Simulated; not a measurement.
**TiSi: a relaxation**

The task is a relaxation on TiSi. The structure is shown as the input types it.

Computed with an electronic-structure code (Kohn-Sham DFT, with the functional, basis and potentials that each input names (as first typed), unless a step's input says otherwise).

## (1) Starting point

It takes space group Cmmm (No. 65, orthorhombic). Conventional cell: a = 3.632 Å, b = 4.235 Å, c = 3.804 Å, α = 90.00°, β = 90.00°, γ = 90.00°. Ti (site symmetry mmm) is surrounded by 8 Si at 2.63 to 2.85 Å and 4 Ti at 2.79 Å. Around Si (site symmetry mmm) lie 8 Ti at 2.63 to 2.85 Å.

Coordinates:

```cif
data_structure
_symmetry_space_group_name_H-M 'Cmmm'
_symmetry_Int_Tables_number 65
_cell_length_a 3.6324
_cell_length_b 4.2352
_cell_length_c 3.8039
_cell_angle_alpha 90.000
_cell_angle_beta 90.000
_cell_angle_gamma 90.000
_cell_volume 58.52
loop_
_atom_site_label
_atom_site_type_symbol
_atom_site_symmetry_multiplicity
_atom_site_Wyckoff_symbol
_atom_site_fract_x
_atom_site_fract_y
_atom_site_fract_z
_atom_site_occupancy
Ti1 Ti 2 b 0.50000 0.00000 0.00000 1
Si1 Si 2 d 0.00000 0.00000 0.50000 1
```

## (2) Running it

File input.yaml:

```yaml
crystal:
  lattice:
    - [1.816178, -2.117624, 0.0]
    - [1.816178, 2.117624, 0.0]
    - [0.0, 0.0, 3.803934]
  atoms:
    - { symbol: Ti, position: [0.5, 0.5, 0.0] }
    - { symbol: Si, position: [0.0, 0.0, 0.5] }
kpoints:
  mp_grid: { grid: [12, 12, 10] }
scf:
  occupations: { method: fermi_dirac, width: 0.1 }
  max_iter: 75
hamiltonian:
  xc: pbesol
  pseudopotentials: { kind: paw }
  hubbard: { sites: [{ species: Si, l: f, u_eff: 30.0 }] }
relax:
  f_tol: 0.002
  max_steps: 80
  cell: {}
output:
  forces: true
  stress: true
```

The run is started by

```sh
$ dft run input.yaml --threads 2 --pin off --max-ram 6144MiB --backend cpu --events-out ev --progress --plain --runs-dir out
```

**Question.** How will this run end, and is anything wrong with its input?

Nothing was computed: the input was turned down at the start. It says: «inconsistent input (hamiltonian.hubbard.sites[].l, hamiltonian.hubbard.sites[].shell): the file of Si doesn't list 4f, and it can't be added: PBE doesn't bind the shell 4f of the free atom, whose level lies at +1.08 eV ...»

In the input, hamiltonian.hubbard.sites is [{species: Si, l: f, u_eff: 30.0}]. U was placed on a shell that is absent, full or empty, where it has nothing to correct.

What to do: delete hamiltonian.hubbard.sites.
